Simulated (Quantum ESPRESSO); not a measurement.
# GaBi (F-43m) in Quantum ESPRESSO: reference runs, part 2 of 2

Quantum ESPRESSO 7.5. Earlier steps stand in the parts before.

## (3) Single point, PBE (atoms moved at random, drawn with an rms of 0.05 Å)

Contents of pw.in:

```
&CONTROL
  calculation = 'scf'
  prefix = 'pwscf'
  outdir = './tmp'
  pseudo_dir = './pseudo'
  tprnfor = .true.
  tstress = .true.
  disk_io = 'nowf'
/
&SYSTEM
  ibrav = 0
  nat = 2
  ntyp = 2
  ecutwfc = 70
  ecutrho = 560
  nbnd = 21
  occupations = 'smearing'
  smearing = 'fd'
  degauss = 0.00367493
/
&ELECTRONS
  conv_thr = 4d-10
  electron_maxstep = 120
  mixing_beta = 0.5
/
ATOMIC_SPECIES
Bi   208.9804 Bi_pbe_v1.uspp.F.UPF
Ga    69.7230 Ga.pbe-dn-kjpaw_psl.1.0.0.UPF
CELL_PARAMETERS angstrom
   0.0000000000    3.1826642500    3.1826642500
   3.1826642500    0.0000000000    3.1826642500
   3.1826642500    3.1826642500    0.0000000000
ATOMIC_POSITIONS crystal
Bi    -0.0080280000   -0.0009740000    0.0088970000
Ga     0.7466910000    0.7437690000    0.7625380000
K_POINTS automatic
7 7 7 0 0 0
```

Potentials or basis: SSSP 1.3 efficiency PBE.

The run is started by

```
OMP_NUM_THREADS=1 pw.x -in pw.in > pw.out
```

pw.out:

```text
This program is part of the open-source Quantum ESPRESSO suite
     for quantum simulation of materials; please cite
         "P. Giannozzi et al., J. Phys.:Condens. Matter 21 395502 (2009);
         "P. Giannozzi et al., J. Phys.:Condens. Matter 29 465901 (2017);
         "P. Giannozzi et al., J. Chem. Phys. 152 154105 (2020);
     in publications or presentations arising from this work. More details at

     file Ga.pbe-dn-kjpaw_psl.1.0.0.UPF: wavefunction(s)  4S renormalized

     G-vector sticks info
     --------------------
     sticks:   dense  smooth     PW     G-vecs:    dense   smooth      PW
     Sum        2791    1393    409                97541    34333    5329

     Using Slab Decomposition

     bravais-lattice index     =            0
     lattice parameter (alat)  =       8.5056  a.u.
     unit-cell volume          =     435.1100 (a.u.)^3
     number of atoms/cell      =            2
     number of atomic types    =            2
     number of electrons       =        28.00
     number of Kohn-Sham states=           21
     kinetic-energy cutoff     =      70.0000  Ry
     charge density cutoff     =     560.0000  Ry
     scf convergence threshold =      4.0E-10
     mixing beta               =       0.5000
     number of iterations used =            8  plain     mixing
     Exchange-correlation= SLA  PW   PBX  PBC
                           (   1   4   3   4   0   0   0)

     celldm(1)=   8.505595  celldm(2)=   0.000000  celldm(3)=   0.000000
     celldm(4)=   0.000000  celldm(5)=   0.000000  celldm(6)=   0.000000

     crystal axes: (cart. coord. in units of alat)
               a(1) = (   0.000000   0.707107   0.707107 )
               a(2) = (   0.707107   0.000000   0.707107 )
               a(3) = (   0.707107   0.707107   0.000000 )

     reciprocal axes: (cart. coord. in units 2 pi/alat)
               b(1) = ( -0.707107  0.707107  0.707107 )
               b(2) = (  0.707107 -0.707107  0.707107 )
               b(3) = (  0.707107  0.707107 -0.707107 )

     PseudoPot. # 1 for Bi read from file:
     Bi_pbe_v1.uspp.F.UPF
     Pseudo is Ultrasoft + core correction, Zval = 15.0
     Generated by new atomic code, or converted to UPF format
     Using radial grid of  899 points,  6 beta functions with:
                l(1) =   0
                l(2) =   0
                l(3) =   1
                l(4) =   1
                l(5) =   2
                l(6) =   2
     Q(r) pseudized with  6 coefficients,  rinner =    1.000   1.000   1.000
                                                       1.000   1.000

     PseudoPot. # 2 for Ga read from file:
     Ga.pbe-dn-kjpaw_psl.1.0.0.UPF
     Pseudo is Projector augmented-wave + core cor, Zval = 13.0
     Generated using "atomic" code by A. Dal Corso  v.5.1
     Shape of augmentation charge: PSQ
     Using radial grid of 1205 points,  6 beta functions with:
                l(1) =   0
                l(2) =   0
                l(3) =   1
                l(4) =   1
                l(5) =   2
                l(6) =   2
     Q(r) pseudized with 0 coefficients

     atomic species   valence    mass     pseudopotential
     Bi               15.00   208.98040     Bi( 1.00)
     Ga               13.00    69.72300     Ga( 1.00)

     No symmetry found

   Cartesian axes

     site n.     atom                  positions (alat units)
         1        Bi     tau(   1) = (   0.0056024   0.0006145  -0.0063654  )
         2        Ga     tau(   2) = (   1.0651199   1.0671861   1.0539144  )

     number of k points=   172  Fermi-Dirac smearing, width (Ry)=  0.0037

     Number of k-points >= 100: set verbosity='high' to print them.

     Dense  grid:    97541 G-vectors     FFT dimensions: (  72,  72,  72)

     Smooth grid:    34333 G-vectors     FFT dimensions: (  45,  45,  45)

     Initial potential from superposition of free atoms

     starting charge      26.9970, renormalised to      28.0000

     negative rho (up, down):  4.284E-02 0.000E+00
     Starting wfcs are   18 randomized atomic wfcs +    3 random wfcs

     Self-consistent Calculation

     iteration #  1     ecut=    70.00 Ry     beta= 0.50
     Davidson diagonalization with overlap
     ethr =  1.00E-02,  avg # of iterations =  6.1

     negative rho (up, down):  4.235E-02 0.000E+00

     total energy              =    -463.06460515 Ry
     estimated scf accuracy    <       0.59379817 Ry

     iteration #  2     ecut=    70.00 Ry     beta= 0.50
     Davidson diagonalization with overlap
     ethr =  2.12E-03,  avg # of iterations =  2.0

     negative rho (up, down):  4.306E-02 0.000E+00

     total energy              =    -463.17459795 Ry
     estimated scf accuracy    <       0.01743816 Ry

     iteration #  3     ecut=    70.00 Ry     beta= 0.50
     Davidson diagonalization with overlap
     ethr =  6.23E-05,  avg # of iterations =  8.5

     negative rho (up, down):  4.348E-02 0.000E+00

     total energy              =    -463.19598737 Ry
     estimated scf accuracy    <       0.00336595 Ry

     iteration #  4     ecut=    70.00 Ry     beta= 0.50
     Davidson diagonalization with overlap
     ethr =  1.20E-05,  avg # of iterations =  7.7

     negative rho (up, down):  4.397E-02 0.000E+00

     total energy              =    -463.19809736 Ry
     estimated scf accuracy    <       0.00170475 Ry

     iteration #  5     ecut=    70.00 Ry     beta= 0.50
     Davidson diagonalization with overlap
     c_bands:  1 eigenvalues not converged
     ethr =  6.09E-06,  avg # of iterations =  5.0

     negative rho (up, down):  4.411E-02 0.000E+00

     total energy              =    -463.19834110 Ry
     estimated scf accuracy    <       0.00007595 Ry

     iteration #  6     ecut=    70.00 Ry     beta= 0.50
     Davidson diagonalization with overlap
     ethr =  2.71E-07,  avg # of iterations =  8.3

     negative rho (up, down):  4.413E-02 0.000E+00

     total energy              =    -463.19844808 Ry
     estimated scf accuracy    <       0.00002163 Ry

     iteration #  7     ecut=    70.00 Ry     beta= 0.50
     Davidson diagonalization with overlap
     ethr =  7.73E-08,  avg # of iterations =  3.6

     negative rho (up, down):  4.414E-02 0.000E+00

     total energy              =    -463.19845075 Ry
     estimated scf accuracy    <       0.00000166 Ry

     iteration #  8     ecut=    70.00 Ry     beta= 0.50
     Davidson diagonalization with overlap
     ethr =  5.92E-09,  avg # of iterations =  6.6

     negative rho (up, down):  4.414E-02 0.000E+00

     total energy              =    -463.19845221 Ry
     estimated scf accuracy    <       0.00000004 Ry

     iteration #  9     ecut=    70.00 Ry     beta= 0.50
     Davidson diagonalization with overlap
     ethr =  1.47E-10,  avg # of iterations =  8.0

     negative rho (up, down):  4.414E-02 0.000E+00

     total energy              =    -463.19845233 Ry
     estimated scf accuracy    <          3.8E-09 Ry

     iteration # 10     ecut=    70.00 Ry     beta= 0.50
     Davidson diagonalization with overlap
     ethr =  1.34E-11,  avg # of iterations =  5.5

     negative rho (up, down):  4.414E-02 0.000E+00

     total energy              =    -463.19845233 Ry
     estimated scf accuracy    <          1.1E-09 Ry

     iteration # 11     ecut=    70.00 Ry     beta= 0.50
     Davidson diagonalization with overlap
     ethr =  4.06E-12,  avg # of iterations =  2.7

     negative rho (up, down):  4.414E-02 0.000E+00

     End of self-consistent calculation

     Number of k-points >= 100: set verbosity='high' to print the bands.

     the Fermi energy is     7.4271 ev

!    total energy              =    -463.19845233 Ry
     estimated scf accuracy    <          5.1E-12 Ry
     smearing contrib. (-TS)   =      -0.00033438 Ry
     internal energy E=F+TS    =    -463.19811796 Ry

     The total energy is F=E-TS. E is the sum of the following terms:
     one-electron contribution =    -188.08331660 Ry
     hartree contribution      =     114.88072808 Ry
     xc contribution           =    -102.74928250 Ry
     ewald contribution        =    -176.17251039 Ry
     one-center paw contrib.   =    -111.07373655 Ry

     convergence has been achieved in  11 iterations

     negative rho (up, down):  4.414E-02 0.000E+00

     Forces acting on atoms (cartesian axes, Ry/au):

     atom    1 type  1   force =    -0.00108942    0.00546297   -0.00045197
     atom    2 type  2   force =     0.00108942   -0.00546297    0.00045197

     Total force =     0.007904     Total SCF correction =     0.000003

     Computing stress (Cartesian axis) and pressure

     negative rho (up, down):  4.414E-02 0.000E+00
          total   stress  (Ry/bohr**3)                   (kbar)     P=       15.97
   0.00010836  -0.00000244   0.00003232           15.94       -0.36        4.76
  -0.00000244   0.00010905  -0.00000640           -0.36       16.04       -0.94
   0.00003232  -0.00000640   0.00010833            4.76       -0.94       15.94

=------------------------------------------------------------------------------=
   JOB DONE.
=------------------------------------------------------------------------------=
```

It took 6.9 min on 1 thread of Arm Neoverse V1, shared host; peak memory 0.61 GiB.

What came out:

* Free energy: -6302.1360 eV
* Pressure: 1.6 GPa
* Largest force: 0.144 eV/Å
* Band gap on the k mesh: none (metal or under the smearing width)

Forces on the atoms (eV/Å):
```
Bi  -0.028  0.140 -0.012
Ga   0.028 -0.140  0.012
```

Caveat: spin-orbit coupling is left out, which moves the levels of the heavy elements.
